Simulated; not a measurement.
NbRu under strain

Computed with DFT PBE, scalar-relativistic, plane waves, PAW. Run with 420 eV cutoff, 14×14×14 k-mesh, Gaussian smearing of 0.10 eV, no spin polarisation.

Reference structure (relaxed):

```yaml
crystal:
  lattice:
    - [3.17332, 0.00000, 0.00000]
    - [0.00000, 3.17332, 0.00000]
    - [0.00000, 0.00000, 3.17332]
  atoms:
    - { symbol: Nb, position: [0.00000, 0.00000, 0.00000] }
    - { symbol: Ru, position: [0.50000, 0.50000, 0.50000] }
```

Deformation: c alone is stretched, the rest of the cell is held and the atoms relax, all within the symmetry that the strain leaves. Energies are extrapolated to zero smearing.

```
strain (%)  ΔE (meV/atom) a (Å) b (Å) c (Å)
      -6.0           39.9  3.173  3.173  2.983
      -4.0           14.3  3.173  3.173  3.046
      -2.0            2.4  3.173  3.173  3.110
      +0.0            0.0  3.173  3.173  3.173
      +2.0            1.8  3.173  3.173  3.237
      +4.0            9.0  3.173  3.173  3.300
      +6.0           22.4  3.173  3.173  3.364
```

(1) Does one stiffness describe the whole range?

Answers

(1) No: the innermost pair of points gives (1/V) d²E/dε² = 105 GPa and a cubic fit over all points 178 GPa, so terms beyond the third order count over this range.

Timing: 7 of the runs behind this (PBE single point; inputs of 2 atoms) took 3.5 to 10 s of wall time each (median 7.6 s), on one thread (processor not recorded). The program was a development build.
